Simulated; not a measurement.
## SrI2: Eu on a Sr site

Computed with a plane-wave PAW code (scalar-relativistic, PAW set soft_2): PBE+U (Eu 7 eV), collinear spin, 420 eV cutoff, k-mesh 2×2×2 shifted by half a step. The host itself was relaxed with PBE.

The relaxed host crystal (Kohn–Sham gap 3.83 eV over the whole zone):

```
Sr I
1.0
    12.57204    0.00000    0.00000
     0.00000    5.03651    0.00000
     0.00000    0.00000    8.50650
Sr I
4 8
Cartesian
  2.1234 1.2591 1.0876
  4.1626 3.7774 5.3408
  8.4094 1.2591 3.1657
  10.4486 3.7774 7.4189
  4.9396 1.2591 3.1846
  4.6934 1.2591 7.4521
  1.5926 3.7774 3.1989
  10.9794 1.2591 5.3076
  11.2256 1.2591 1.0687
  1.3464 3.7774 7.4378
  7.8786 3.7774 1.0544
  7.6325 3.7774 5.3219
```

Supercell of 24 atoms, rows of the matrix [[0,1,-1],[0,1,1],[1,0,0]] times the cell vectors; Eu on a Sr site at (0.169, 0.250, 0.128) in fractions of the cell above. Atoms are relaxed at the host's cell, from a start shaken by 0.03 Å near the defect; charged cells sit in a uniform background. The cell loses 1 of its 8 Sr, so this is a heavily doped crystal.

Distances from the Eu atom (Å), by shell of the perfect crystal:

| shell | perfect crystal | charge +1 | charge 0 |
| --- | --- | --- | --- |
| 3 I | 3.33 (3.33 to 3.35) | 3.32 (3.31 to 3.33) | 3.32 (3.31 to 3.33) |
| 2 I | 3.41 | 3.38 | 3.40 |
| 2 I | 3.49 (3.47 to 3.51) | 3.47 (3.43 to 3.50) | 3.47 |

```tsv
charge	moment of the cell (μB)	moment on Eu (μB)	4f electrons on Eu	gap of the cell on the mesh (eV)	carriers
+1	6.00	6.92	7.0	0.03	in a band of the host or near its edge
0	7.00	6.95	7.0	4.04	none in the bands
```

On this mesh the host's own supercell has a gap of 4.17 eV.

The moment on Eu matches Eu2+ (4f7) at charge 0. At charge +1 the moment on Eu stays as at 0, so the hole isn't in its 4f shell. At charge +1 a carrier lies in a band of the host or at its edge (levels aligned by the semicore states), so it isn't shown to be bound to the defect (semilocal functionals spread carriers too far and can miss a bound one), and no level is taken from that state.

Where are the charge-transition levels, and which charge is stable?

No transition between neighbouring charges can be given. At the valence band top the charges +1 and 0 tie once band filling is counted. Lowest charge for a Fermi level at mid gap: 0, at the conduction band bottom: 0 (among the charges +1, 0).

No formation energy is given, since the elements' reference energies were found without the U used here.

Caveats: open f or d shells may hold a state above the lowest; semilocal functionals make gaps too small, which shifts levels too; small supercell, so energies and levels can be off by tenths of an eV; one random start near the defect, so other minima are possible.

Time and hardware: 6 of the runs behind this took 6.8 s to 4.6 min of wall time each (median 2.1 min), on 8 threads of Arm Neoverse V2. Of these: PBE single point (24 atoms), 6.8 s; PBE cell relaxation (12 atoms), 55 s; PBE+U relaxation (2 runs, 24 atoms), 3.1 min each; PBE phonon run, 4.6 min. Launch command: `dft run input.yaml --threads 8 --pin off --max-ram 14336MiB --backend cpu --events-out ev --progress --plain --runs-dir out`. The times give a sense of scale, and aren't a controlled comparison. The machines were shared, and the program was a development build.
